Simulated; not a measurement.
Structure: Cs2TiW3O12 (R-3m) from a database of computed structures, at its r2SCAN minimum. It is trigonal, R-3m (No. 166); a = 7.283 Å, c = 17.699 Å in the conventional setting, 15.06 Å³ an atom. Cs has 18 O at 3.21–3.76 Å; Ti has 6 O at 1.95 Å; W has 6 O at 1.87–1.93 Å; O has 2 W at 1.93 Å and 3 Cs at 3.27–3.76 Å; O has 1 W at 1.87 Å and 1 Ti at 1.95 Å and 3 Cs at 3.21–3.71 Å.

The questions ask for values computed with an electronic-structure code on this geometry. The values are computed, non-magnetic, and not measurements.

Given (4×4×4 mesh): The r2SCAN gap is indirect, 2.93 eV (S₂–F (0.16 of the way from S₂) to Γ), below the direct gap of 3.00 eV at Γ–S₀ (0.90 of the way from Γ).

Q: Estimate the gap with PBE+SOC on 4×4×4.

A: With PBE+SOC the valence top lies at S₂–F (0.16 of the way from S₂) and the conduction bottom at Γ, 2.48 eV higher; the smallest vertical gap, at T, is 2.59 eV. Spin-orbit coupling itself accounts for -0.156 eV. The gap differs by -0.45 eV from r2SCAN's.

Q: What does HSE06 give for the gap (4×4×4 mesh)?

A: With HSE06 the valence top lies at T and the conduction bottom at Γ, 3.85 eV higher; the smallest vertical gap, at Γ–S₀ (0.90 of the way from Γ), is 3.97 eV. The gap differs by +0.93 eV from r2SCAN's.

Q: Order these levels by the gap that they give, smallest first.
A. PBE0
B. PBE
C. r2SCAN
D. HSE06

A: B (2.64 eV), C (2.93 eV), D (3.85 eV), A (4.59 eV).

Q: How strongly does the crystal screen a field with clamped ions (r2SCAN)?

A: ε∞: 5.36 along x and y, 5.37 along z. Born charges, averaged over directions: Cs +1.41, Ti +7.91, W +9.64, O -3.35 to -3.26 e. The program notes that the ground state's band table doesn't vouch for all the bands that the response reads.

Only the levels marked +SOC include spin-orbit coupling.

Where an edge lies off the special points, it is a point of the mesh or the k point where a search put PBE's edge or least direct gap, reused for the other functionals, whose own edges may lie a little apart.

Time and hardware: 8 timed runs behind this (inputs of 18 atoms) took 4.3 s to 2.2 min of wall time each (median 10 s), on one NVIDIA H100 GPU, with 4 threads of AMD EPYC 7R13 (Zen 3). For example: PBE band structure, 4.3 s; r2SCAN single point, 5.1 s; PBE relaxation, 10 s; r2SCAN relaxation, 10 s; PBE0 single point, 2 min; HSE06 single point, 2.2 min. The times give a sense of scale, and aren't a controlled comparison. The hosts were shared with other jobs. The program was a development build.
